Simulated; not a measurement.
# ZrO2 (P2_1/c): notebook, part 2 of 2

Earlier steps stand in the parts before.

## (3) Single point, revPBE+D4, 11.03 Å³/atom (volume scaled by 0.94)

input.yaml reads:

```yaml
crystal:
  lattice:
    - [5.0435949979, 0.0, 0.0]
    - [0.0, 5.0961008134, 0.0]
    - [-0.8304556868, 0.0, 5.1478805149]
  atoms:
    - { symbol: Zr, position: [0.2762, 0.4603, 0.709] }
    - { symbol: Zr, position: [0.7238, 0.9603, 0.791] }
    - { symbol: Zr, position: [0.7238, 0.5397, 0.291] }
    - { symbol: Zr, position: [0.2762, 0.0397, 0.209] }
    - { symbol: O, position: [0.0694, 0.1685, 0.8463] }
    - { symbol: O, position: [0.9306, 0.6685, 0.6537] }
    - { symbol: O, position: [0.9306, 0.8315, 0.1537] }
    - { symbol: O, position: [0.0694, 0.3315, 0.3463] }
    - { symbol: O, position: [0.449, 0.7441, 0.9792] }
    - { symbol: O, position: [0.551, 0.2441, 0.5208] }
    - { symbol: O, position: [0.551, 0.2559, 0.0208] }
    - { symbol: O, position: [0.449, 0.7559, 0.4792] }
hamiltonian:
  xc: revpbe
  pseudopotentials: { kind: paw }
  dispersion: d4
kpoints:
  mp_grid: { grid: [5, 5, 5] }
scf:
  occupations: { method: fermi_dirac, width: 0.05 }
output:
  forces: true
  stress: true
  eigenvalues: true
```

Potentials or basis: built-in PAW.

Run with:

```bash
$ dft run input.yaml --threads 2 --pin off --max-ram 5120MiB --backend cpu --events-out ev --progress --plain --runs-dir out
```

Run time: 5.2 s. Hardware: 2 threads of Intel Xeon 6975P-C (Granite Rapids), shared host; peak memory 0.67 GiB.

It converged, with:

```
Free energy            : -21329.3437 eV
Pressure               : 16.6 GPa
Largest force          : 0.394 eV/Å
Band gap on the k mesh : 3.97 eV, indirect (least direct gap 4.00 eV)
```

Caveat: odd divisions of the mesh miss points on the zone boundary, where band edges often lie, so the gap on the mesh can be too wide; the pressure holds a Pulay correction of +0.7 GPa for the finite cutoff; the PAW data sets come from PBE, with cores solved anew for the run's functional, which leaves a small shift of forces and pressure.

## (4) Single point, revPBE+D4, 11.26 Å³/atom (volume scaled by 0.96)

input.yaml: that of step 3 with these lines changed.

```diff
@@ -2,5 +2,5 @@
   lattice:
-    - [5.0435949979, 0.0, 0.0]
-    - [0.0, 5.0961008134, 0.0]
-    - [-0.8304556868, 0.0, 5.1478805149]
+    - [5.0791144428, 0.0, 0.0]
+    - [0.0, 5.1319900297, 0.0]
+    - [-0.836304159, 0.0, 5.184134389]
   atoms:
```

Run with:

```bash
$ dft run input.yaml --threads 2 --pin off --max-ram 5120MiB --backend cpu --events-out ev --progress --plain --runs-dir out
```

Run time: 5.4 s. Hardware: 2 threads of Intel Xeon 6975P-C (Granite Rapids), shared host; peak memory 0.68 GiB.

Results (log left out):

```
Free energy            : -21329.5830 eV
Pressure               : 10.7 GPa
Largest force          : 0.265 eV/Å
Band gap on the k mesh : 3.89 eV, indirect (least direct gap 3.93 eV)
```

Caveat: odd divisions of the mesh miss points on the zone boundary, where band edges often lie, so the gap on the mesh can be too wide; the pressure holds a Pulay correction of +0.6 GPa for the finite cutoff; the PAW data sets come from PBE, with cores solved anew for the run's functional, which leaves a small shift of forces and pressure.

## (5) Single point, revPBE+D4, 11.50 Å³/atom (volume scaled by 0.98)

input.yaml: that of step 4 with these lines changed.

```diff
@@ -2,5 +2,5 @@
   lattice:
-    - [5.0791144428, 0.0, 0.0]
-    - [0.0, 5.1319900297, 0.0]
-    - [-0.836304159, 0.0, 5.184134389]
+    - [5.1141439252, 0.0, 0.0]
+    - [0.0, 5.1673841829, 0.0]
+    - [-0.8420719561, 0.0, 5.2198881698]
   atoms:
```

Run with:

```bash
$ dft run input.yaml --threads 2 --pin off --max-ram 5120MiB --backend cpu --events-out ev --progress --plain --runs-dir out
```

Run time: 5.2 s. Hardware: 2 threads of Intel Xeon 6975P-C (Granite Rapids), shared host; peak memory 0.69 GiB.

It converged, with:

* Free energy: -21329.7242 eV
* Pressure: 5.4 GPa
* Largest force: 0.171 eV/Å
* Band gap on the k mesh: 3.81 eV, indirect (least direct gap 3.86 eV)

Caveat: odd divisions of the mesh miss points on the zone boundary, where band edges often lie, so the gap on the mesh can be too wide; the pressure holds a Pulay correction of +0.6 GPa for the finite cutoff; the PAW data sets come from PBE, with cores solved anew for the run's functional, which leaves a small shift of forces and pressure.

## (6) Single point, revPBE+D4, 11.73 Å³/atom

input.yaml: that of step 5 with these lines changed.

```diff
@@ -2,5 +2,5 @@
   lattice:
-    - [5.1141439252, 0.0, 0.0]
-    - [0.0, 5.1673841829, 0.0]
-    - [-0.8420719561, 0.0, 5.2198881698]
+    - [5.1487, 0.0, 0.0]
+    - [0.0, 5.2023, 0.0]
+    - [-0.8477618041, 0.0, 5.2551587544]
   atoms:
```

Potentials or basis: built-in PAW.

Run with:

```bash
$ dft run input.yaml --threads 2 --pin off --max-ram 5120MiB --backend cpu --events-out ev --progress --plain --runs-dir out
```

It took 5.4 s on 2 threads of Intel Xeon 6975P-C (Granite Rapids), shared host; peak memory 0.69 GiB.

The run converged. Its results:

```
Free energy            : -21329.7775 eV
Pressure               : 0.7 GPa
Largest force          : 0.153 eV/Å
Band gap on the k mesh : 3.73 eV, indirect (least direct gap 3.79 eV)
```

Caveat: odd divisions of the mesh miss points on the zone boundary, where band edges often lie, so the gap on the mesh can be too wide; the pressure holds a Pulay correction of +0.6 GPa for the finite cutoff; the PAW data sets come from PBE, with cores solved anew for the run's functional, which leaves a small shift of forces and pressure.

## (7) Single point, revPBE+D4, 11.96 Å³/atom (volume scaled by 1.02)

input.yaml: that of step 6 with these lines changed.

```diff
@@ -2,5 +2,5 @@
   lattice:
-    - [5.1487, 0.0, 0.0]
-    - [0.0, 5.2023, 0.0]
-    - [-0.8477618041, 0.0, 5.2551587544]
+    - [5.1827983447, 0.0, 0.0]
+    - [0.0, 5.2367533219, 0.0]
+    - [-0.8533762843, 0.0, 5.2899621445]
   atoms:
```

Run with:

```bash
$ dft run input.yaml --threads 2 --pin off --max-ram 5120MiB --backend cpu --events-out ev --progress --plain --runs-dir out
```

Wall time 5.8 s (2 threads of Intel Xeon 6975P-C (Granite Rapids), shared host); peak memory 0.68 GiB.

Results (log left out):

- Free energy: -21329.7511 eV
- Pressure: -3.6 GPa
- Largest force: 0.215 eV/Å
- Band gap on the k mesh: 3.66 eV, indirect (least direct gap 3.72 eV)

Caveat: odd divisions of the mesh miss points on the zone boundary, where band edges often lie, so the gap on the mesh can be too wide; the pressure holds a Pulay correction of +0.6 GPa for the finite cutoff; the PAW data sets come from PBE, with cores solved anew for the run's functional, which leaves a small shift of forces and pressure.

## (8) Single point, revPBE+D4, 12.20 Å³/atom (volume scaled by 1.04)

input.yaml: that of step 7 with these lines changed.

```diff
@@ -2,5 +2,5 @@
   lattice:
-    - [5.1827983447, 0.0, 0.0]
-    - [0.0, 5.2367533219, 0.0]
-    - [-0.8533762843, 0.0, 5.2899621445]
+    - [5.2164538224, 0.0, 0.0]
+    - [0.0, 5.2707591665, 0.0]
+    - [-0.858917844, 0.0, 5.3243135106]
   atoms:
@@ -30 +30,5 @@
   eigenvalues: true
+  write_density: true
+  write_potential: true
+  elf: true
+  volumetric_format: npy
```

Run with:

```bash
$ dft run input.yaml --threads 2 --pin off --max-ram 5120MiB --backend cpu --events-out ev --progress --plain --runs-dir out
```

Wall time 7.6 s (2 threads of Intel Xeon 6975P-C (Granite Rapids), shared host); peak memory 0.71 GiB.

Results (log left out):

- Free energy: -21329.6528 eV
- Pressure: -7.5 GPa
- Largest force: 0.304 eV/Å
- Band gap on the k mesh: 3.59 eV, indirect (least direct gap 3.65 eV)

Caveat: odd divisions of the mesh miss points on the zone boundary, where band edges often lie, so the gap on the mesh can be too wide; the pressure holds a Pulay correction of +0.6 GPa for the finite cutoff; the PAW data sets come from PBE, with cores solved anew for the run's functional, which leaves a small shift of forces and pressure.

## (9) Single point, revPBE+D4, 12.43 Å³/atom (volume scaled by 1.06)

input.yaml: that of step 8 with these lines changed.

```diff
@@ -2,5 +2,5 @@
   lattice:
-    - [5.2164538224, 0.0, 0.0]
-    - [0.0, 5.2707591665, 0.0]
-    - [-0.858917844, 0.0, 5.3243135106]
+    - [5.2496805388, 0.0, 0.0]
+    - [0.0, 5.3043317861, 0.0]
+    - [-0.8643888058, 0.0, 5.3582272499]
   atoms:
```

Potentials or basis: built-in PAW.

Run with:

```bash
$ dft run input.yaml --threads 2 --pin off --max-ram 5120MiB --backend cpu --events-out ev --progress --plain --runs-dir out
```

Wall time 8.8 s (2 threads of Intel Xeon 6975P-C (Granite Rapids), shared host); peak memory 0.72 GiB.

The run converged. Its results:

```yaml
Free_energy: -21329.4900 eV
Pressure: -11.0 GPa
Largest_force: 0.395 eV/Å
Band_gap_on_the_k_mesh: 3.52 eV, indirect (least direct gap 3.58 eV)
```

Caveat: odd divisions of the mesh miss points on the zone boundary, where band edges often lie, so the gap on the mesh can be too wide; the pressure holds a Pulay correction of +0.6 GPa for the finite cutoff; the PAW data sets come from PBE, with cores solved anew for the run's functional, which leaves a small shift of forces and pressure.

## (10) Equation of state, revPBE+D4

This step only gathers the single runs of the series.

What came out:

```yaml
Equilibrium_volume: 11.77 Å³/atom
Bulk_modulus_at_fixed_shape_and_positions: 223 GPa
Pressure_derivative_of_the_bulk_modulus: 4.2
```

Energy against volume, from the lowest point:
```tsv
volume (Å³/atom)	energy (meV/atom)
11.026	36.15
11.261	16.21
11.495	4.44
11.730	0.00
11.965	2.20
12.199	10.40
12.434	23.96
```

Caveat: the potentials were made for another functional, which shifts forces and pressure; the cell was scaled at fixed shape and fractional positions, which overstates the stiffness of a crystal with free parameters, most of all of layers and chains.

## (11) Against experiment

Step 2. Against the measured gap of ZrO2, 5.83 eV (direct; quoted in “The Role of Oxygen Vacancies in Phase Transition and the Optical Absorption Properties within Nanocrystalline ZrO2”, 2024, pmc:11173411), the calculated 3.60 eV is off by -2.23 eV. Spin-orbit coupling on Zr is left out. The value is that of PBEsol, without temperature or zero-point motion. Semilocal functionals fall short of measured gaps as a rule.
